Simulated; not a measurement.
Input, command and steps of a relaxation.

```yaml
crystal:
  lattice:
    - [2.0499122145, -5.2671979503, 0.0]
    - [2.0499122145, 5.2671979503, 0.0]
    - [0.0, 0.0, 5.8567227324]
  atoms:
    - { symbol: "Y", position: [0.6942650711, 0.3057349289, 0.75] }
    - { symbol: "Y", position: [0.3057349289, 0.6942650711, 0.25] }
    - { symbol: Al, position: [0.0, 0.0, 0.5] }
    - { symbol: Al, position: [0.0, 0.0, 0.0] }
    - { symbol: Si, position: [0.4007379228, 0.5992620772, 0.75] }
    - { symbol: Si, position: [0.5992620772, 0.4007379228, 0.25] }
basis:
  ecutwfc: 420
kpoints:
  mp_grid: { grid: [10, 10, 6] }
hamiltonian:
  xc: pbesol
scf:
  occupations: { method: gaussian, width: 0.1 }
output:
  forces: true
  stress: true
  eigenvalues: true
relax:
  adjacent_minimum: "off"
  f_tol: 0.01
  max_steps: 30
  cell: { stress_tol: 0.1, fix: [volume] }
```

```bash
dft run input.yaml --threads 1 --pin off --max-ram 2560MiB --backend cpu --events-out ev --progress --plain --runs-dir out
```

All numbers below come from an electronic-structure code, DFT PBEsol, scalar-relativistic, plane waves, PAW.

The volume is held at 1.1 times that of the relaxed cell.

Of 4 frames 3 are shown, positions in Å and forces in eV/Å; the SCF threshold varies from step to step. Steps run on the plane waves of an earlier cell, with a Pulay correction in the pressure. The basis is chosen afresh for the last frame, the zero of the energies, and at times for earlier ones too; energy and pressure can step there, also at an unchanged geometry. Where two frames share a geometry here, they differ by under 2 meV/atom and 0.3 GPa.

```xyz
6
Lattice="2.0499 -5.2672 0.0000 2.0499 5.2672 0.0000 0.0000 0.0000 5.8567" Properties=species:S:1:pos:R:3:forces:R:3 pbc="T T T" step=1 free_energy_over_end_meV_per_atom=0.06 pressure_GPa=-7.38
Y     2.0499   -2.0465    4.3925    0.0000    0.0391    0.0000
Y     2.0499    2.0465    1.4642    0.0000   -0.0391    0.0000
Al    0.0000    0.0000    2.9284    0.0000    0.0000    0.0000
Al    0.0000    0.0000    0.0000    0.0000    0.0000    0.0000
Si    2.0499    1.0457    4.3925    0.0000   -0.0077    0.0000
Si    2.0499   -1.0457    1.4642    0.0000    0.0077    0.0000
6
Lattice="2.0481 -5.2667 0.0000 2.0481 5.2667 0.0000 0.0000 0.0000 5.8624" Properties=species:S:1:pos:R:3:forces:R:3 pbc="T T T" step=2 free_energy_over_end_meV_per_atom=0.02 pressure_GPa=-7.35
Y     2.0481   -2.0344    4.3968    0.0000   -0.0146    0.0000
Y     2.0481    2.0344    1.4656    0.0000    0.0146    0.0000
Al    0.0000    0.0000    2.9312    0.0000    0.0000    0.0000
Al    0.0000    0.0000    0.0000    0.0000    0.0000    0.0000
Si    2.0481    1.0489    4.3968    0.0000    0.0065    0.0000
Si    2.0481   -1.0489    1.4656    0.0000   -0.0065    0.0000
6
Lattice="2.0487 -5.2695 0.0000 2.0487 5.2695 0.0000 0.0000 0.0000 5.8578" Properties=species:S:1:pos:R:3:forces:R:3 pbc="T T T" step=4 free_energy_over_end_meV_per_atom=0.00 pressure_GPa=-7.36
Y     2.0487   -2.0381    4.3933    0.0000   -0.0006    0.0000
Y     2.0487    2.0381    1.4644    0.0000    0.0006    0.0000
Al    0.0000    0.0000    2.9289    0.0000    0.0000    0.0000
Al    0.0000    0.0000    0.0000    0.0000    0.0000    0.0000
Si    2.0487    1.0490    4.3933    0.0000    0.0030    0.0000
Si    2.0487   -1.0490    1.4644    0.0000   -0.0030    0.0000
```

The run took 95 s on 1 thread of Arm Neoverse V1 (shared host), peak memory 0.61 GiB.